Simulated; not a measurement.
CsMgAsH12O10: Electrostatic potentials at the O nuclei

Cell: a computed structure from the Materials Project (it need not be an observed phase), its atoms then relaxed with PBE in this cell.

Space group F-43m (No. 216); a = 10.1317 Å.

| site | Wyckoff | site symmetry | x | y | z |
| --- | --- | --- | --- | --- | --- |
| Cs | 4c | -43m | 0.7500 | 0.2500 | 0.7500 |
| Mg | 4a | -43m | 0.0000 | 0.0000 | 0.0000 |
| H | 48h | ..m | 0.4430 | 0.2623 | 0.5570 |
| As | 4d | -43m | 0.2500 | 0.7500 | 0.2500 |
| O16 | 24f | 2.mm | 0.5000 | 0.2051 | 0.5000 |
| O22 | 16e | .3m | 0.6525 | 0.3475 | 0.3475 |

One atom of each set is listed; the run and its k-mesh use a cell of 25 atoms with edges of 7.16, 7.16, 7.16 Å.

The numbers come from a DFT calculation (PBE, plane waves and PAW, scalar-relativistic, 420 eV cutoff, Γ-centred 4×4×4 k-points, Fermi–Dirac smearing 0.02 eV).

The potential at a nucleus is that of all electrons and the other nuclei. A higher potential binds the core electrons more strongly, so differences between sites of one element are the initial-state part of core-level shifts.

Question: Rank the O sites by the potential at the nucleus, lowest first, and give each against the lowest.
A. O16: 2 H at 1.00 Å, 1 Mg at 2.08 Å
B. O22: 1 As at 1.71 Å; also 3 H at 1.62 Å

Answer: B (0.00 V), A (0.28 V).

Cost: the run behind this (25 atoms in its input) took 40 s of wall time on one thread of Intel Xeon Platinum 8259CL (Skylake/Cascade Lake). The command was `dft run input.yaml --threads 1 --pin off --max-ram 2560MiB --backend cpu --events-out ev --progress --plain --runs-dir out`. The host was shared with other jobs. The program was a development build.
